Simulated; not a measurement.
Input and command of a calculation (plane waves; scalar-relativistic PAW potentials unless the input names others):

```yaml
crystal:
  lattice:
    - [0.0, 3.0784319049, 2.9887688397]
    - [3.0784319049, 0.0, 2.9887688397]
    - [3.0784319049, 3.0784319049, 0.0]
  atoms:
    - { symbol: Sn, position: [0.0, 0.0, 0.0] }
    - { symbol: Se, position: [0.5, 0.5, 0.5] }
basis:
  ecutwfc: 420
kpoints:
  mp_grid: { grid: [1, 1, 1] }
hamiltonian:
  xc: pbe
  dispersion: d3bj
scf:
  occupations: { method: gaussian, width: 0.05 }
  max_iter: 100
output:
  forces: true
  eigenvalues: true
  stress: true
```

```bash
dft run input.yaml --threads 2 --pin off --max-ram 5120MiB --backend cpu --events-out ev --progress --plain --runs-dir out
```

Abridged log:
```
Basis set: ecut = 420 eV, 1097 PW (Γ), exchange–correlation on 60×60×60 points (8 copies of the dense FFT grid, shifted against one another)
Bands: 19, of which v1, the nominal top of the filled ones, is band 15 counted from 1 (14 counted from 0)
Symmetry: 16 space group operations
k-points: 1
SCF iter   1: F=—  HF=-11490.217483 eV  |F-HF|=—  |Δ(HF+E_count)|=         —  Δρ=4.44e-2  dr2=2.13e0  ethr=1.77e-3  ⟨swp⟩=6.0  Hψ=80  notcnv=0
SCF iter   2: F=—  HF=-11489.802562 eV  |F-HF|=—  |Δ(HF+E_count)|=   4.15e-1  Δρ=2.31e-2  dr2=6.09e-1  ethr=1.77e-3  ⟨swp⟩=4.0  Hψ=51  notcnv=0
SCF iter   3: F=—  HF=-11489.682531 eV  |F-HF|=—  |Δ(HF+E_count)|=   1.20e-1  Δρ=8.30e-3  dr2=5.51e-2  ethr=1.77e-3  ⟨swp⟩=3.0  Hψ=35  notcnv=0
SCF iter   4: F=—  HF=-11489.705437 eV  |F-HF|=—  |Δ(HF+E_count)|=   2.29e-2  Δρ=2.05e-3  dr2=3.87e-3  ethr=1.84e-4  ⟨swp⟩=2.0  Hψ=28  notcnv=0
SCF iter   5: F=—  HF=-11489.706112 eV  |F-HF|=—  |Δ(HF+E_count)|=   6.74e-4  Δρ=3.42e-4  dr2=8.82e-5  ethr=1.29e-5  ⟨swp⟩=2.0  Hψ=27  notcnv=0
SCF iter   6: F=—  HF=-11489.706138 eV  |F-HF|=—  |Δ(HF+E_count)|=   2.61e-5  Δρ=8.95e-5  dr2=2.55e-6  ethr=2.94e-7  ⟨swp⟩=3.0  Hψ=34  notcnv=0
SCF iter   7: F=—  HF=-11489.706141 eV  |F-HF|=—  |Δ(HF+E_count)|=   2.58e-6  Δρ=1.61e-5  dr2=1.31e-7  ethr=8.49e-9  ⟨swp⟩=2.0  Hψ=26  notcnv=0
SCF iter   8: F=-11489.706140 eV  HF=-11489.706140 eV  |F-HF|=6.71e-9  |Δ(HF+E_count)|=   6.19e-8  Δρ=3.36e-6  dr2=7.11e-9  ethr=3.33e-10  ⟨swp⟩=5.0  Hψ=79  notcnv=0
SCF 1 converged in 8 iterations: F = -11489.706140 eV  dr2 = 7.11e-9
SCF converged after 8 iterations
Free energy (F): -11489.706140 eV
Harris-Foulkes:  -11489.706140 eV  (|F-HF|=6.71e-9)
Internal energy: -11489.706140 eV  (E = F + TS)
E sigma→0 (E₀):  -11489.706140 eV
Fermi energy:    10.068840 eV
  E_disp       = -0.679867  (pairwise vdW)
--- Forces (eV/Å), atoms counted from 1 ---
  atom   1  Sn     0.00000000     0.00000000     0.00000000
  atom   2  Se     0.00000000     0.00000000     0.00000000
--- Stress (GPa, compression-positive) ---
       22.451404       0.000000       0.000000
        0.000000      22.451404       0.000000
        0.000000       0.000000      28.376561
  P = ⅓ Tr σ = 24.4265 GPa (244.265 kbar)
```

Task: What should be changed?

Result: The fault is one k-point for a small cell (kpoints.mp_grid.grid: [10, 10, 10] → [1, 1, 1], the first being the value of the sound run). Setting it back cures it. The run converged all the same, with an energy at zero smearing 2.6 eV/atom above the reference's, pressure 24.43 GPa, largest force 0.000 eV/Å, gap on the mesh 5.22 eV, so convergence alone doesn't show that an input is right. A reference run from the same start on usual settings converged with pressure -2.64 GPa, largest force 0.000 eV/Å, gap on the mesh 0.44 eV.

Time: 1.1 s on 2 threads of AMD EPYC (Zen 3), with other jobs on the host, peak memory 0.3 GiB.